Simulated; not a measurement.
NaVS2:

```xyz
4
Lattice="1.7993 1.0388 6.4611 -1.7993 1.0388 6.4611 0.0000 -2.0777 6.4611" Properties=species:S:1:pos:R:3 pbc="T T T"
V     0.0000    0.0000    0.0000
S     0.0000    0.0000   14.2587
S     0.0000    0.0000    5.1245
Na    0.0000    0.0000    9.6916
```

The cell comes from a database or a generator and needn't be the stable form of this composition.

Base run:

```yaml
Program: an electronic-structure code
Functional: r2SCAN
Potentials_or_basis: built-in PAW
Cutoff: 500 eV
Density_cutoff: 2000 eV
k_mesh: 9 × 9 × 9
Occupations: fermi-dirac, width 0.05 eV
Spin: collinear spin, ferromagnetic start
Starting_moments: "[2.0, 0.0, 0.0, 0.0] μB"
Hubbard_terms: V d U = 6 eV
```

Its results: band gap on the k mesh 2.24 eV, indirect (least direct gap 2.65 eV); pressure 5.0 GPa; net moment 2.00 μB per cell; site moments V +1.95; S -0.09; Na -0.01 μB; largest force 0.432 eV/Å.

Task: After a change of settings the same cell gave: band gap on the k mesh 1.40 eV, indirect (least direct gap 1.54 eV); pressure 2.0 GPa; net moment 2.00 μB per cell; site moments V +1.82; S -0.04; Na -0.00 μB; largest force 0.115 eV/Å. Which change was it?
A. hubbard terms from V d U = 6 eV to V d U = 2 eV
B. hubbard terms from V d U = 6 eV to V d U = 5 eV
C. hubbard terms from V d U = 6 eV to none; hubbard projectors from ortho-atomic (the default) to none

Result: A.

Caveats: the magnetic or orbital state may not be the lowest; the PAW data sets come from PBE, with cores solved anew for the run's functional, which leaves a small shift of forces and pressure.

Not every run made on this cell is shown here.

Wall times with 4 atoms in the input: r2SCAN band structure, 48 s; r2SCAN+U band structure (7 runs), 2.7 to 4.1 min each. They ran on 2 threads of Arm Neoverse V2. Launch command: `dft run input.yaml --threads 2 --pin off --max-ram 5632MiB --backend cpu --events-out ev --progress --plain --runs-dir out`. The times give a sense of scale, and aren't a controlled comparison. The hosts were shared with other jobs. The program was a development build.
